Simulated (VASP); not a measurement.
Write the native input for VASP 6.6.1 that does the following.

```yaml
Task: single point
Functional: PBE
Potentials_or_basis: VASP PAW PBE potentials, release 64 (Cs_sv, B, H)
Cutoff: 520 eV
k_mesh: 3 × 5 × 5
Occupations: fermi-dirac, width 0.05 eV
Spin: no spin polarisation
Dipole_correction: no
Further_INCAR_settings: LREAL = Auto; ALGO = Fast; EDIFF = 1e-06; NBANDS = 44
```

The structure of CsB3H8 lies in POSCAR:

```
CsB3H8
1.0
    8.8723000000      0.0000000000      0.0000000000
    0.0000000000      4.3346000000      3.7149500000
    0.0000000000     -4.3346000000      3.7149500000
Cs B H
2 6 16
Direct
    0.2500000000      0.8214015956      0.1737321846
    0.7500000000      0.1737321846      0.8214015956
    0.3513709996      0.2212281209      0.7748879317
    0.6486290004      0.7748879317      0.2212281209
    0.1486290004      0.2212281209      0.7748879317
    0.8513709996      0.7748879317      0.2212281209
    0.2500000000      0.3971795838      0.5983136866
    0.7500000000      0.5983136866      0.3971795838
    0.0896911379      0.3543148279      0.6414925089
    0.9103088621      0.6414925089      0.3543148279
    0.4103088621      0.3543148279      0.6414925089
    0.5896911379      0.6414925089      0.3543148279
    0.1014595236      0.0260627984      0.6940863602
    0.8985404764      0.6940863602      0.0260627984
    0.3985404764      0.0260627984      0.6940863602
    0.6014595236      0.6940863602      0.0260627984
    0.1014549694      0.3024960766      0.9699170413
    0.8985450306      0.9699170413      0.3024960766
    0.3985450306      0.3024960766      0.9699170413
    0.6014549694      0.9699170413      0.3024960766
    0.2500000000      0.3371961728      0.3857014400
    0.7500000000      0.3857014400      0.3371961728
    0.2500000000      0.6099005380      0.6576034669
    0.7500000000      0.6576034669      0.6099005380
```

One way to write it, as run:

INCAR

```
PREC = Accurate
ENCUT = 520
EDIFF = 1E-6
ISMEAR = -1
SIGMA = 0.05
LREAL = Auto
LASPH = True
NELM = 100
ALGO = Fast
ISIF = 2
LWAVE = False
LCHARG = False
GGA = PE
NBANDS = 44
```

KPOINTS

```
regular mesh
0
Gamma
  3 5 5
```

Potentials or basis: VASP PAW PBE potentials, release 64 (Cs_sv, B, H).

Command:

```console
$ cat potpaw_PBE.64/Cs_sv/POTCAR potpaw_PBE.64/B/POTCAR potpaw_PBE.64/H/POTCAR > POTCAR
$ mpirun -np 1 vasp_std > vasp.out
```

It gave:

```json
{"Pressure": "0.4 GPa", "Largest force": "0.014 eV/Å", "Band gap on the k mesh": "5.99 eV, indirect (least direct gap 6.04 eV)"}
```

Caveat: spin-orbit coupling is left out, which moves the levels of the heavy elements; an odd mesh through Γ misses points on the zone boundary, where band edges often lie.

It took 7.1 min on 1 thread of AMD EPYC 7R13 Processor (Zen 3), with other jobs on the host, peak memory 0.4 GiB.
